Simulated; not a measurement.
# TiSi: equilibrium cell

Method: plane-wave DFT with PAW (420 eV, 500 eV for r²SCAN). Each run relaxes cell and atoms to zero pressure from this start:

```xyz
2
Lattice="3.7989 0.0000 0.0000 0.0000 1.8067 2.1395 0.0000 -1.8067 2.1395" Properties=species:S:1:pos:R:3 pbc="T T T"
Ti    0.0000    0.0000    0.1919
Si    1.8995    0.0000    2.3819
```

```
Γ-centred k-mesh : 12×16×16
occupation rule  : Gaussian smearing, 0.1 eV
spin treatment   : unpolarised
```

Lengths are those of the conventional cell, space group Cmmm.

Q: Order by relaxed volume, smallest first.
A. r2SCAN
B. PBE
C. PBEsol
D. LDA

A: D (13.76 Å³/atom), C (14.13 Å³/atom), A (14.38 Å³/atom), B (14.61 Å³/atom).

```
functional a (Å) b (Å) c (Å) volume (Å³/atom) gap on mesh (eV)
       LDA  3.572  4.088  3.769             13.76             metal
    PBEsol  3.606  4.132  3.793             14.13             metal
       PBE  3.639  4.205  3.818             14.61             metal
    r2SCAN  3.633  4.153  3.813             14.38             metal
```

Cost: 4 runs of about 11 core-minutes in all, on Arm Neoverse V1 (shared hosts).